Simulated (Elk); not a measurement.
# Band structure of DyAg

```
CELL_PARAMETERS angstrom
3.62300 0.00000 0.00000
0.00000 3.62300 0.00000
0.00000 0.00000 3.62300
ATOMIC_POSITIONS crystal
Dy 0.50000 0.50000 0.50000
Ag 0.00000 0.00000 0.00000
```

Atoms are numbered in the order listed.

Conventional cell: a = 3.623 Å, b = 3.623 Å, c = 3.623 Å, α = 90.00°, β = 90.00°, γ = 90.00°. Around Dy (atom 1) lie 8 Ag at 3.14 Å. Ag (atom 2) is surrounded by 8 Dy at 3.14 Å.

The geometry is COD entry 1509295, unchecked; take it as a test cell.

Semilocal functionals without a Hubbard term describe localised f shells poorly; where the shell is localised, the real material differs.

Runs of this kind can end on a higher state of the open shell or of the magnetic order, so this needn't be the ground state of the method.

Spin–orbit coupling is left out, though it moves levels of the heavy atoms by tenths of an eV or more.

Theory: DFT, PBE, all-electron APW+lo, Dirac cores, scalar-relativistic bands (Elk 11.2.3 with local patches).

Sampling and basis: a Γ-centred 8×8×8 k mesh, Fermi–Dirac smearing of 0.0272 eV, R·Kmax = 8 on the mean sphere radius, lmax = 10, spin-polarised from start moments Dy1 up, ending with a cell moment of 4.77 μB; no run of a second program bears this one out, and levels, gaps and moments can depend on Elk's basis and start.

Points in fractions of the reciprocal vectors of this cell: Γ (0, 0, 0), X (0, 0.5, 0), M (0.5, 0.5, 0), R (0.5, 0.5, 0.5). The path runs Γ–X–M–Γ–R–X–R–M. Energies are in eV from the Fermi level; (×n) counts levels within 4 meV of each other, which need not be degenerate by symmetry.

(1) List the spin-down levels at M between -20 and 10 eV.

(2) List the spin-up levels at X between -20 and 10 eV.

(3) List the spin-up levels at R between -20 and 10 eV.

(4) What is the band gap?

Results:

(1) -5.42, -5.26, -4.94 (×2), -4.21, -1.99, -0.30, -0.19, -0.03, 0.64, 0.65, 0.83, 1.11, 1.18, 1.20, 1.67, 4.56, 4.57, 7.20, 8.61, 9.37, 9.97.

(2) -5.18, -4.91, -4.80, -4.79, -4.64, -3.47, -3.32, -3.20, -3.16, -3.12, -2.56, -2.52, -2.51, -2.18, 0.51, 1.99, 2.00, 4.90, 6.25, 9.97.

(3) -4.99 (×3), -4.20 (×2), -3.43, -3.40, -3.34, -3.28, -2.57, -2.51, -2.47, -1.27 (×2), -1.26, 2.34, 6.46, 6.48, 6.55 (×3), 8.80.

(4) none: bands cross the Fermi level, a metal.

Timing: a run of the Elk calculation behind this (2 atoms in its input) took 2.9 min on one thread of Arm Neoverse V2. The command was `OMP_NUM_THREADS=1 elk`. The host was shared with other jobs.
